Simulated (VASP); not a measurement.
# Rb8Pd4C7 (a cell with a defect): single point with PBE

The system is Rb8Pd4C7 (a cell with a defect).

```
CELL_PARAMETERS angstrom
5.39687 9.34765 0.00000
-5.39687 9.34766 0.00000
0.00000 0.00000 5.32707
ATOMIC_POSITIONS crystal
C 0.00024 0.99951 0.57498
C 0.00026 0.49950 0.38525
C 0.00045 0.49940 0.62471
C 0.50025 0.99953 0.38510
C 0.50014 0.99971 0.62456
C 0.50026 0.49945 0.38538
C 0.50014 0.49943 0.62484
Rb 0.16491 0.16415 0.28764
Rb 0.33360 0.33285 0.73030
Rb 0.16490 0.67022 0.28762
Rb 0.33445 0.83241 0.72046
Rb 0.67099 0.16413 0.28750
Rb 0.83314 0.33372 0.72036
Rb 0.66691 0.66618 0.27883
Rb 0.83316 0.83240 0.72040
Pd 0.00028 0.99950 0.93819
Pd 0.00023 0.49952 0.00508
Pd 0.50027 0.99949 0.00492
Pd 0.50026 0.49952 0.00520
```

- Program: VASP 6.6.1
- Task: single point
- Functional: PBE
- Potentials or basis: VASP PAW PBE potentials, release 64 (C, Rb_sv, Pd)
- Cutoff: 520 eV
- k mesh: 2 × 2 × 3
- Occupations: methfessel-paxton, width 0.15 eV
- Spin: no spin polarisation
- Dipole correction: no
- Further INCAR settings: LREAL = Auto; ALGO = Fast; EDIFF = 1e-07; NBANDS = 85

```yaml
Pressure: -0.5 GPa
Largest_force: 1.190 eV/Å
Band_gap_on_the_k_mesh: none (metal or under the smearing width)
```

Forces in eV/Å, atoms in the order of the input:
```
C    0.002 -0.001  1.190
C    0.017  0.010 -0.110
C    0.002 -0.001  0.101
C   -0.018  0.010 -0.111
C    0.003  0.000  0.101
C   -0.001 -0.019 -0.110
C    0.003 -0.002  0.101
Rb  -0.001 -0.020  0.000
Rb  -0.001  0.000 -0.005
Rb  -0.018  0.010  0.000
Rb   0.157  0.091 -0.023
Rb   0.017  0.011  0.001
Rb  -0.158  0.091 -0.022
Rb  -0.001  0.000  0.002
Rb  -0.001 -0.181 -0.023
Pd  -0.002  0.000 -1.128
Pd   0.009  0.005  0.012
Pd  -0.009  0.005  0.011
Pd   0.001 -0.010  0.013
```

Stress tensor (GPa, compression positive):
```
 0.73  0.00  0.00
 0.00  0.73  0.00
 0.00  0.00 -2.86
```

Levels at points of the mesh, in eV from the Fermi level:
```csv
k point,band 66,band 67,band 68,band 69,band 70,band 71,band 72,band 73,band 74,band 75
"(0.00, 0.00, 0.00)",-1.67,-1.13,-1.13,-0.62,-0.39,-0.39,0.62,1.76,1.95,1.95
"(0.50, 0.00, 0.00)",-1.57,-1.35,-1.18,-0.65,-0.34,-0.27,0.55,1.89,2.06,2.35
"(0.50, 0.50, 0.00)",-1.57,-1.35,-1.18,-0.65,-0.34,-0.27,0.55,1.89,2.06,2.35
"(0.00, 0.50, 0.00)",-1.57,-1.35,-1.18,-0.65,-0.34,-0.27,0.55,1.89,2.06,2.35
```

It took 20 min on 1 thread of Intel(R) Xeon(R) Platinum 8488C (Sapphire Rapids) (shared host), peak memory 0.67 GiB.

Caveat: the k mesh is coarse (spacing up to 0.39 Å⁻¹), so the values aren't converged.
